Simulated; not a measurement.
The system is ScS.

```
CELL_PARAMETERS angstrom
0.00000 2.58300 2.58300
2.58300 0.00000 2.58300
2.58300 2.58300 0.00000
ATOMIC_POSITIONS crystal
Sc 0.50000 0.50000 0.50000
S 0.00000 0.00000 0.00000
```

Base run:

* Program: an electronic-structure code
* Functional: r2SCAN
* Potentials or basis: built-in PAW
* Cutoff: 500 eV (not typed: the program's choice for these potentials)
* k mesh: 9 × 9 × 9
* Occupations: fermi-dirac, width 0.05 eV
* Spin: no spin polarisation

Its results: band gap on the k mesh none (metal or under the smearing width); pressure 2.8 GPa.

After a change of settings the same cell gave: band gap on the k mesh none (metal or under the smearing width); pressure -1.2 GPa. Which change was it?
A. functional from r2SCAN to LDA; cutoff from 500 eV (not typed: the program's choice for these potentials) to 420 eV (not typed: the program's choice for these potentials)
B. functional from r2SCAN to PBEsol; cutoff from 500 eV (not typed: the program's choice for these potentials) to 420 eV (not typed: the program's choice for these potentials)
C. functional from r2SCAN to revPBE; cutoff from 500 eV (not typed: the program's choice for these potentials) to 420 eV (not typed: the program's choice for these potentials)
D. functional from r2SCAN to BLYP; cutoff from 500 eV (not typed: the program's choice for these potentials) to 420 eV (not typed: the program's choice for these potentials)

B.

Caveats: the PAW data sets come from PBE, with cores solved anew for the run's functional, which leaves a small shift of forces and pressure.

Runs at the PBE level aren't shown here.

Run times: 6 timed runs behind this (inputs of 2 atoms) took 1.1 to 3.6 s of wall time each (median 1.2 s), on 2 threads of Arm Neoverse V2. Of these: LDA band structure, 1.1 s; revPBE band structure, 1.2 s; PBEsol band structure, 1.2 s; BLYP band structure, 1.3 s; r2SCAN band structure, 3.6 s. The times give a sense of scale, and aren't a controlled comparison. The hosts were shared, so the times are rough. The program was a development build.
